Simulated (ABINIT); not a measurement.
Ba2NF:

```
CELL_PARAMETERS angstrom
4.10820 0.00000 0.00000
0.00000 4.10820 0.00000
0.00000 0.00000 5.59876
ATOMIC_POSITIONS crystal
Ba 0.50000 0.50000 0.50000
Ba 0.00000 0.00000 0.00000
F 0.50000 0.50000 0.00000
N 0.00000 0.00000 0.50000
```

The cell comes from a database or a generator and needn't be the stable form of this composition.

- Program: ABINIT 10.8.3 (patched build)
- Task: single point
- Functional: PBE
- Potentials or basis: JTH PAW PBE v2.0
- Cutoff: 707 eV
- k mesh: 7 × 7 × 5
- Occupations: fermi-dirac, width 0.05 eV
- Spin: no spin polarisation

On this cell: pressure -0.2 GPa; largest force under 0.003 eV/Å; band gap on the k mesh none (metal or under the smearing width).

The same run follows on a disturbed copy (atoms moved at random, drawn with an rms of 0.05 Å):

```xyz
4
Lattice="4.1082 0.0000 0.0000 0.0000 4.1082 0.0000 0.0000 0.0000 5.5988" Properties=species:S:1:pos:R:3 pbc="T T T"
Ba    2.0516    2.0629    2.8405
Ba   -0.0095   -0.0242    0.0239
F     2.0431    2.0344    0.0316
N     0.0145    0.0443    2.7602
```

What changes?

The energy (extrapolated to zero smearing) moves by -1.6 meV/atom; pressure -0.3 GPa; largest force 0.236 eV/Å; band gap on the k mesh none (metal or under the smearing width).

Forces on the atoms (eV/Å):
```
Ba  -0.020 -0.082 -0.092
Ba  -0.020 -0.035  0.233
F    0.008  0.028 -0.043
N    0.033  0.089 -0.098
```

Stress tensor (GPa, compression positive):
```
-0.12  0.04 -0.02
 0.04 -0.14 -0.06
-0.02 -0.06 -0.54
```

The energy falls, though the first cell shows no forces: that form is unstable against this distortion, unless noise or another electronic state is at work.

Caveats: this set's barium file shifts pressures by 1.5 GPa and gaps by 0.1 eV against other sets.

Run times: of two timed runs behind this (PBE single point; inputs of 4 atoms), the shorter needed 1.7 min of wall time and the longer 6.6 min, on one thread of Arm Neoverse V2. Launch command: `abinit run.abi > log 2>&1`. The hosts were shared with other jobs.
